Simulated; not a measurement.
Write the native input for the program that does the following.

| Quantity | Value |
| --- | --- |
| Task | relaxation of cell and atoms |
| Functional | BLYP |
| Dispersion | D3(BJ) |
| Potentials or basis | built-in PAW |
| Cutoff | 420 eV (not typed: the program's choice for these potentials) |
| k mesh | 6 × 6 × 5 |
| Occupations | fermi-dirac, width 0.05 eV |
| Spin | no spin polarisation |

Crystal: SiO2.

```
CELL_PARAMETERS angstrom
4.91497 0.00000 0.00000
-2.45748 4.25649 0.00000
0.00000 0.00000 5.43130
ATOMIC_POSITIONS crystal
Si 0.46891 0.00000 0.33333
Si 0.00000 0.46891 0.66667
Si 0.53109 0.53109 0.00000
O 0.85583 0.58661 0.88178
O 0.73078 0.14417 0.54844
O 0.41339 0.26922 0.21511
O 0.14417 0.73078 0.45156
O 0.58661 0.85583 0.11822
O 0.26922 0.41339 0.78489
```

The cell comes from a database or a generator and needn't be the stable form of this composition.

One way to write it, as run:

input.yaml

```yaml
crystal:
  lattice:
    - [4.9149661767, 0.0, 0.0]
    - [-2.4574830884, 4.2564855678, 0.0]
    - [0.0, 0.0, 5.43130114]
  atoms:
    - { symbol: Si, position: [0.46891141, 0.0, 0.3333333333] }
    - { symbol: Si, position: [0.0, 0.46891141, 0.6666666667] }
    - { symbol: Si, position: [0.53108859, 0.53108859, 0.0] }
    - { symbol: O, position: [0.85582882, 0.58660571, 0.8817756867] }
    - { symbol: O, position: [0.73077689, 0.14417118, 0.5484423533] }
    - { symbol: O, position: [0.41339429, 0.26922311, 0.21510902] }
    - { symbol: O, position: [0.14417118, 0.73077689, 0.4515576467] }
    - { symbol: O, position: [0.58660571, 0.85582882, 0.1182243133] }
    - { symbol: O, position: [0.26922311, 0.41339429, 0.78489098] }
hamiltonian:
  xc: blyp
  pseudopotentials: { kind: paw }
  dispersion: d3bj
kpoints:
  mp_grid: { grid: [6, 6, 5] }
scf:
  occupations: { method: fermi_dirac, width: 0.05 }
output:
  forces: true
  stress: true
  eigenvalues: true
relax:
  f_tol: 0.01
  max_steps: 40
  cell: { stress_tol: 0.05 }
```

Potentials or basis: built-in PAW.

The run is started by

```console
$ dft run input.yaml --threads 4 --pin off --max-ram 11264MiB --backend cpu --events-out ev --progress --plain --runs-dir out
```

Results of the run:

```
Relaxed volume                         : 12.36 Å³/atom
Relaxed cell                           : a = 4.880 Å, b = 4.880 Å, c = 5.394 Å, α = 90.00°, β = 90.00°, γ = 120.00°
Space group after relaxing (to 0.05 Å) : P3_121 (No. 152)
Energy gained by relaxing              : 4.3 meV/atom
Ionic steps                            : 9
Pressure after relaxing                : 0.0 GPa
Band gap on the k mesh                 : 5.97 eV, indirect (least direct gap 6.22 eV)
```

Caveat: odd divisions of the mesh miss points on the zone boundary, where band edges often lie, so the gap on the mesh can be too wide; the plane-wave basis is chosen anew once the cell has moved, so the energies of steps on either side of that aren't comparable; the pressure holds a Pulay correction of +0.8 GPa for the finite cutoff; the PAW data sets come from PBE, with cores solved anew for the run's functional, which leaves a small shift of forces and pressure.

Run time: 23 s on 4 threads of Arm Neoverse V2, on a shared host, peak memory 0.41 GiB.
